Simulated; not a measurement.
A 4-atom cell of GaSe (R3m) from a materials database, relaxed with r2SCAN+rVV10, was run in a plane-wave code under altered settings. All numbers are computed, without spin polarisation but where a row says otherwise.

```
CELL_PARAMETERS angstrom
1.87796 1.08424 8.02978
-1.87796 1.08424 8.02978
0.00000 -2.16848 8.02978
ATOMIC_POSITIONS crystal
Ga 0.94935 0.94935 0.94935
Ga 0.05030 0.05030 0.05030
Se 0.23468 0.23468 0.23468
Se 0.43167 0.43167 0.43167
```

The base run's other keys:
```yaml
kpoints:
  mp_grid: { grid: [4, 4, 4] }
hamiltonian:
  xc: hse06
scf:
  occupations: { method: fixed }
  n_extra_bands: 5
```

It takes 20 iterations with 1929 plane waves at 420 eV and 13 k points, and leaves a mean stress of +1.60 GPa. The gap over this mesh is 1.845 eV. It ran on 4 threads of AMD EPYC (Zen 3), on a shared host.

Outcomes, with energy and stress as changes against the base:
```tsv
setting	outcome	ΔF (meV/atom)	Δ mean stress (GPa)	gap on the mesh (eV)	iterations	wall time
PBE hybrid, exx coeff 0.5, omega 0.1 1/Å	converged	–	-1.9	3.231	23	120 s
PBE hybrid, exx coeff 0.05, omega 0.2078 1/Å	converged	–	+1.4	1.118	15	79 s
PBE hybrid, exx coeff 0.75, omega 0.1 1/Å	converged	–	-3.4	4.331	27	91 s
scf.n_extra_bands: 24	converged	0.0	0.0	1.845	18	71 s
```
A dash marks a value that wasn't obtained or can't be compared. Stress is positive in compression. The base took 73 s.

- PBE hybrid, exx coeff 0.5, omega 0.1 1/Å. That is 50 % exact exchange, screened with ω = 0.1 1/Å, against HSE06's 25 % screened at 0.208 1/Å. The mean stress moves by -1.9 GPa and the gap on the mesh by +1.386 eV (to 3.231). Totals of different functionals aren't comparable. The program warns that on this mesh the truncation of the exchange isn't bounded, so part of the change can be an error of the mesh.
- PBE hybrid, exx coeff 0.05, omega 0.2078 1/Å. That is 5 % exact exchange, screened with ω = 0.2078 1/Å, against HSE06's 25 % screened at 0.208 1/Å. The mean stress moves by +1.4 GPa and the gap on the mesh by -0.727 eV (to 1.118). Totals of different functionals aren't comparable.
- PBE hybrid, exx coeff 0.75, omega 0.1 1/Å. That is 75 % exact exchange, screened with ω = 0.1 1/Å, against HSE06's 25 % screened at 0.208 1/Å. The mean stress moves by -3.4 GPa and the gap on the mesh by +2.486 eV (to 4.331). Totals of different functionals aren't comparable. The program warns that on this mesh the truncation of the exchange isn't bounded, so part of the change can be an error of the mesh.

Within 1 meV an atom, 0.1 GPa and 0.005 eV of the base stay: scf.n_extra_bands: 24.

The runs are scalar-relativistic, without spin-orbit coupling.

The program warns that its thresholds are loose for a hybrid's stress.
